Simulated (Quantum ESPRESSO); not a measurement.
# SbAs (R3m) in Quantum ESPRESSO: phonons with PBEsol

Aim: the phonons of SbAs with PBEsol.

All numbers are computed with Quantum ESPRESSO 7.5; they aren't measurements. Logs are shortened: lines on timing, memory, paths and dates and some standing lists are left out, and cuts for length are marked.

## 1. Starting point

Symmetry: R3m, No. 160, trigonal system. Conventional cell: a = 4.065 Å, b = 4.065 Å, c = 11.150 Å, α = 90.00°, β = 90.00°, γ = 120.00°. Around Sb (site symmetry 3m) lie 3 As at 2.73 Å. Around As (site symmetry 3m) lie 3 Sb at 2.73 Å.

The cell is a database's computed one.

## 2. Phonons, PBEsol

Input file pw.in:

```
&CONTROL
  calculation = 'scf'
  prefix = 'pwscf'
  outdir = './tmp'
  pseudo_dir = './pseudo'
  tprnfor = .true.
  tstress = .true.
  disk_io = 'low'
/
&SYSTEM
  ibrav = 0
  nat = 2
  ntyp = 2
  ecutwfc = 45
  ecutrho = 360
  nbnd = 16
  occupations = 'smearing'
  smearing = 'mv'
  degauss = 0.01469973
/
&ELECTRONS
  conv_thr = 4d-10
  electron_maxstep = 120
  mixing_beta = 0.5
/
ATOMIC_SPECIES
Sb   121.7600 sb_pbesol_v1.4.uspp.F.UPF
As    74.9216 as_pbesol_v1.uspp.F.UPF
CELL_PARAMETERS angstrom
   2.0327141219    1.1735880455    3.7165943000
  -2.0327141219    1.1735880455    3.7165943000
   0.0000000000   -2.3471760909    3.7165943000
ATOMIC_POSITIONS crystal
Sb     0.7709015900    0.7709015900    0.7709015900
As     0.2291004100    0.2291004100    0.2291004100
K_POINTS automatic
8 8 8 0 0 0
```

Input file relax.in:

```
&CONTROL
  calculation = 'vc-relax'
  prefix = 'pwscf'
  outdir = './tmp'
  pseudo_dir = './pseudo'
  tprnfor = .true.
  tstress = .true.
  disk_io = 'low'
  nstep = 40
  forc_conv_thr = 0.0001
  etot_conv_thr = 1d-06
/
&SYSTEM
  ibrav = 0
  nat = 2
  ntyp = 2
  ecutwfc = 45
  ecutrho = 360
  nbnd = 16
  occupations = 'smearing'
  smearing = 'mv'
  degauss = 0.01469973
/
&ELECTRONS
  conv_thr = 4d-10
  electron_maxstep = 120
  mixing_beta = 0.5
/
&IONS
  ion_dynamics = 'bfgs'
/
&CELL
  cell_dynamics = 'bfgs'
  press = 0
  press_conv_thr = 0.2
/
ATOMIC_SPECIES
Sb   121.7600 sb_pbesol_v1.4.uspp.F.UPF
As    74.9216 as_pbesol_v1.uspp.F.UPF
CELL_PARAMETERS angstrom
   2.0327141219    1.1735880455    3.7165943000
  -2.0327141219    1.1735880455    3.7165943000
   0.0000000000   -2.3471760909    3.7165943000
ATOMIC_POSITIONS crystal
Sb     0.7709015900    0.7709015900    0.7709015900
As     0.2291004100    0.2291004100    0.2291004100
K_POINTS automatic
8 8 8 0 0 0
```

Input file scf2.in:

```
&CONTROL
  calculation = 'scf'
  prefix = 'pwscf'
  outdir = './tmp'
  pseudo_dir = './pseudo'
  tprnfor = .true.
  tstress = .true.
  disk_io = 'low'
/
&SYSTEM
  ibrav = 0
  nat = 2
  ntyp = 2
  ecutwfc = 45
  ecutrho = 360
  nbnd = 16
  occupations = 'smearing'
  smearing = 'mv'
  degauss = 0.01469973
/
&ELECTRONS
  conv_thr = 1d-13
  electron_maxstep = 120
  mixing_beta = 0.5
  startingpot = 'file'
  startingwfc = 'file'
/
ATOMIC_SPECIES
Sb   121.7600 sb_pbesol_v1.4.uspp.F.UPF
As    74.9216 as_pbesol_v1.uspp.F.UPF
CELL_PARAMETERS angstrom
   2.0287019883    1.1712716391    3.5129247664
  -2.0287019883    1.1712716391    3.5129247664
   0.0000000000   -2.3425432781    3.5129247664
ATOMIC_POSITIONS crystal
Sb     0.7664422165    0.7664422165    0.7664422165
As     0.2335597835    0.2335597835    0.2335597835
K_POINTS automatic
8 8 8 0 0 0
```

Input file ph.in:

```
phonons of SbAs
&INPUTPH
  prefix = 'pwscf'
  outdir = './tmp'
  tr2_ph = 1d-16
  fildyn = 'dyn'
  niter_ph = 60
  alpha_mix(1) = 0.4
/
0.0000000000 0.0000000000 0.0000000000
```

Input file dynmat.in:

```
&INPUT
  fildyn = 'dyn'
  asr = 'crystal'
  filout = 'dynmat.disp'
  fileig = 'dynmat.eig'
/
```

Potentials or basis: GBRV 1.5 PBEsol.

The run is started by

```console
> OMP_NUM_THREADS=1 pw.x -in pw.in > pw.out
> OMP_NUM_THREADS=1 pw.x -in relax.in > relax.out
> OMP_NUM_THREADS=1 pw.x -in scf2.in > scf2.out
> OMP_NUM_THREADS=1 ph.x -in ph.in > ph.out
> OMP_NUM_THREADS=1 dynmat.x -in dynmat.in > dynmat.out
```

pw.out:

```text
This program is part of the open-source Quantum ESPRESSO suite
     for quantum simulation of materials; please cite
[... 9 lines left out ...]
     --------------------
     sticks:   dense  smooth     PW     G-vecs:    dense   smooth      PW
     Sum        1627     811    253                41419    14687    2609

     Using Slab Decomposition

     bravais-lattice index     =            0
     lattice parameter (alat)  =       8.3067  a.u.
     unit-cell volume          =     358.9922 (a.u.)^3
     number of atoms/cell      =            2
     number of atomic types    =            2
     number of electrons       =        20.00
     number of Kohn-Sham states=           16
     kinetic-energy cutoff     =      45.0000  Ry
     charge density cutoff     =     360.0000  Ry
     scf convergence threshold =      4.0E-10
     mixing beta               =       0.5000
     number of iterations used =            8  plain     mixing
     Exchange-correlation= SLA  PW   PSX  PSC
                           (   1   4  10   8   0   0   0)

     celldm(1)=   8.306697  celldm(2)=   0.000000  celldm(3)=   0.000000
     celldm(4)=   0.000000  celldm(5)=   0.000000  celldm(6)=   0.000000

     crystal axes: (cart. coord. in units of alat)
               a(1) = (   0.462431   0.266985   0.845504 )
               a(2) = (  -0.462431   0.266985   0.845504 )
               a(3) = (   0.000000  -0.533969   0.845504 )

     reciprocal axes: (cart. coord. in units 2 pi/alat)
               b(1) = (  1.081243  0.624256  0.394242 )
               b(2) = ( -1.081243  0.624256  0.394242 )
               b(3) = (  0.000000 -1.248512  0.394242 )

     PseudoPot. # 1 for Sb read from file:
     sb_pbesol_v1.4.uspp.F.UPF
     Pseudo is Ultrasoft + core correction, Zval = 15.0
     Generated by new atomic code, or converted to UPF format
     Using radial grid of  891 points,  6 beta functions with:
                l(1) =   0
                l(2) =   0
                l(3) =   1
                l(4) =   1
                l(5) =   2
                l(6) =   2
     Q(r) pseudized with  8 coefficients,  rinner =    1.350   1.350   1.350
                                                       1.350   1.350

     PseudoPot. # 2 for As read from file:
     as_pbesol_v1.uspp.F.UPF
     Pseudo is Ultrasoft + core correction, Zval =  5.0
     Generated by new atomic code, or converted to UPF format
     Using radial grid of  875 points,  6 beta functions with:
                l(1) =   0
                l(2) =   0
                l(3) =   1
                l(4) =   1
                l(5) =   2
                l(6) =   2
     Q(r) pseudized with  8 coefficients,  rinner =    1.300   1.300   1.300
                                                       1.300   1.300

     atomic species   valence    mass     pseudopotential
     Sb               15.00   121.76000     Sb( 1.00)
     As                5.00    74.92160     As( 1.00)

      6 Sym. Ops. (no inversion) found

   Cartesian axes

     site n.     atom                  positions (alat units)
         1        Sb     tau(   1) = (  -0.0000000   0.0000000   1.9554010  )
         2        As     tau(   2) = (   0.0000000   0.0000000   0.5811159  )

     number of k points=    65  Marzari-Vanderbilt smearing, width (Ry)=  0.0147
                       cart. coord. in units 2pi/alat
        k(    1) = (   0.0000000   0.0000000   0.0000000), wk =   0.0039062
        k(    2) = (   0.0000000  -0.1560639   0.0492803), wk =   0.0234375
        k(    3) = (   0.0000000  -0.3121279   0.0985605), wk =   0.0234375
        k(    4) = (   0.0000000  -0.4681918   0.1478408), wk =   0.0234375
        k(    5) = (   0.0000000   0.6242558  -0.1971211), wk =   0.0117188
        k(    6) = (  -0.1351553  -0.0780320   0.0985605), wk =   0.0234375
[... 57 lines left out ...]
        k(   64) = (   0.9460874   0.3901599  -0.1971211), wk =   0.0234375
        k(   65) = (   0.0000000   0.0000000  -0.5913633), wk =   0.0039062

     Dense  grid:    41419 G-vectors     FFT dimensions: (  54,  54,  54)

     Smooth grid:    14687 G-vectors     FFT dimensions: (  36,  36,  36)

     Initial potential from superposition of free atoms

     starting charge      18.9998, renormalised to      20.0000
     Starting wfcs are   13 randomized atomic wfcs +    3 random wfcs

     Self-consistent Calculation

     iteration #  1     ecut=    45.00 Ry     beta= 0.50
     Davidson diagonalization with overlap
     ethr =  1.00E-02,  avg # of iterations =  7.2

     total energy              =    -224.35286345 Ry
     estimated scf accuracy    <       0.81480166 Ry

     iteration #  2     ecut=    45.00 Ry     beta= 0.50
     Davidson diagonalization with overlap
     ethr =  4.07E-03,  avg # of iterations =  2.0
[... 43 lines left out ...]
     total energy              =    -224.58344696 Ry
     estimated scf accuracy    <          4.3E-09 Ry

     iteration #  9     ecut=    45.00 Ry     beta= 0.50
     Davidson diagonalization with overlap
     ethr =  2.15E-11,  avg # of iterations =  2.2

     End of self-consistent calculation

          k = 0.0000 0.0000 0.0000 (  1821 PWs)   bands (ev):

   -20.7711 -20.7711 -20.7420 -20.7420 -20.7346  -5.0245   3.0310   6.3295
     6.7813   6.7813  10.4367  11.4261  11.4261  14.6426  14.6426  14.8366

          k = 0.0000-0.1561 0.0493 (  1826 PWs)   bands (ev):

   -20.7714 -20.7698 -20.7424 -20.7423 -20.7337  -4.8452   2.4354   6.3667
     6.6856   6.8292  10.5170  10.9916  11.1548  13.8105  14.3572  14.6579
[... 193 lines left out ...]
   -20.7733 -20.7632 -20.7462 -20.7407 -20.7277  -2.6292  -0.3164   3.0711
     4.3527   5.9782  10.8344  12.1834  14.3212  14.7855  17.3730  18.9933

          k = 0.6758 0.0780-0.2464 (  1827 PWs)   bands (ev):

   -20.7705 -20.7647 -20.7455 -20.7422 -20.7277  -2.4261  -0.7917   3.3184
     4.4951   6.5684  10.1151  12.6027  13.7117  14.0332  16.1843  18.8904

          k = 0.6758-0.0780-0.1971 (  1830 PWs)   bands (ev):

   -20.7699 -20.7651 -20.7446 -20.7435 -20.7280  -2.5186  -1.1179   3.9953
     5.5748   6.7291   9.1148  11.7120  12.3038  15.3070  16.0351  17.8837

          k = 0.5406 0.3121-0.2464 (  1835 PWs)   bands (ev):

   -20.7744 -20.7621 -20.7466 -20.7405 -20.7277  -2.7711  -0.2146   3.3582
     5.0516   5.1376  10.3566  12.8567  13.7407  14.4433  18.7084  18.9454

          k = 0.5406 0.1561-0.1971 (  1826 PWs)   bands (ev):
[... 96 lines left out ...]
   -20.7726 -20.7685 -20.7421 -20.7403 -20.7309  -3.3931  -0.4069   4.2924
     5.4078   8.2861   9.1512  11.9133  12.4130  15.0695  15.8161  18.8196

          k = 0.0000 0.0000-0.5914 (  1880 PWs)   bands (ev):

   -20.7722 -20.7722 -20.7400 -20.7400 -20.7331  -3.8107  -0.6207   7.0993
     7.0993   7.9157   9.2597   9.2597  10.0802  15.7355  18.1647  18.1647

     the Fermi energy is     8.6637 ev

!    total energy              =    -224.58344696 Ry
     estimated scf accuracy    <          1.5E-10 Ry
     smearing contrib. (-TS)   =      -0.00002821 Ry
     internal energy E=F+TS    =    -224.58341875 Ry

     The total energy is F=E-TS. E is the sum of the following terms:
     one-electron contribution =     -89.69610060 Ry
     hartree contribution      =      55.12906245 Ry
     xc contribution           =     -74.79207115 Ry
     ewald contribution        =    -115.22430945 Ry

     convergence has been achieved in   9 iterations

     Forces acting on atoms (cartesian axes, Ry/au):

     atom    1 type  1   force =    -0.00000000    0.00000000   -0.00509707
     atom    2 type  2   force =     0.00000000   -0.00000000    0.00509707

     Total force =     0.007208     Total SCF correction =     0.000002

     Computing stress (Cartesian axis) and pressure

          total   stress  (Ry/bohr**3)                   (kbar)     P=      -16.93
  -0.00009771  -0.00000000  -0.00000000          -14.37       -0.00       -0.00
  -0.00000000  -0.00009771   0.00000000           -0.00      -14.37        0.00
  -0.00000000   0.00000000  -0.00014979           -0.00        0.00      -22.03

=------------------------------------------------------------------------------=
   JOB DONE.
=------------------------------------------------------------------------------=
```

scf2.out:

```text
This program is part of the open-source Quantum ESPRESSO suite
     for quantum simulation of materials; please cite
[... 9 lines left out ...]
     --------------------
     sticks:   dense  smooth     PW     G-vecs:    dense   smooth      PW
     Sum        1537     765    245                38987    13745    2463
[... 511 lines left out ...]
  -0.00000007  -0.00000000   0.00000000           -0.01       -0.00        0.00
   0.00000000  -0.00000007   0.00000000            0.00       -0.01        0.00
  -0.00000000   0.00000000  -0.00000233           -0.00        0.00       -0.34

=------------------------------------------------------------------------------=
   JOB DONE.
=------------------------------------------------------------------------------=
```

Wall time 18 min (1 thread of Arm Neoverse V1, shared host); peak memory 0.21 GiB.

What came out:

```yaml
Free_energy: -3055.6409 eV
Relaxed_volume: 25.04 Å³/atom
Relaxed_cell: a = 4.222 Å, b = 4.222 Å, c = 4.222 Å, α = 57.43°, β = 57.43°, γ = 57.43°
Space_group_after_relaxing_to_0.05_Å: R3m (No. 160)
Pressure_after_relaxing: 0.0 GPa
Band_gap_on_the_k_mesh: none (metal or under the smearing width)
Highest_phonon_frequency_at_Γ: 174 cm⁻¹
```

Step by step:
```tsv
step	energy change (eV)	largest force (eV/Å)	pressure (GPa)	volume (Å³)
1	0.0000	0.1311	-1.69	53.20
2	-0.0053	0.1525	-1.29	52.74
3	-0.0115	0.1641	-0.78	52.12
4	-0.0181	0.1591	-0.15	51.31
5	-0.0233	0.1215	0.62	50.26
6	-0.0252	0.0710	0.71	49.93
7	-0.0275	0.0137	0.45	49.82
8	-0.0285	0.0626	0.07	49.95
9	-0.0291	0.0735	-0.14	50.09
10	-0.0297	0.0575	-0.27	50.20
11	-0.0300	0.0241	-0.19	50.18
12	-0.0301	0.0023	-0.04	50.11
13	-0.0301	0.0003	0.00	50.08
```

Final structure:
```
CELL_PARAMETERS angstrom
2.02870 1.17127 3.51292
-2.02870 1.17127 3.51292
0.00000 -2.34254 3.51292
ATOMIC_POSITIONS crystal
Sb 0.76644 0.76644 0.76644
As 0.23356 0.23356 0.23356
```

Phonon frequencies in cm⁻¹ (negative: imaginary):
| q point | frequencies |
| --- | --- |
| (0.000, 0.000, 0.000) | -5 -5 1 122 122 174 |

Optical modes at Γ, degenerate ones joined:
```
cm⁻¹  components  symmetry     active in
 122           2         E  IR and Raman
 174           1        A1  IR and Raman
```

Caveat: the layers were relaxed without a dispersion term, so their spacing and the soft interlayer modes are unreliable. The run has no spin-orbit coupling, so splittings on Sb are missing.
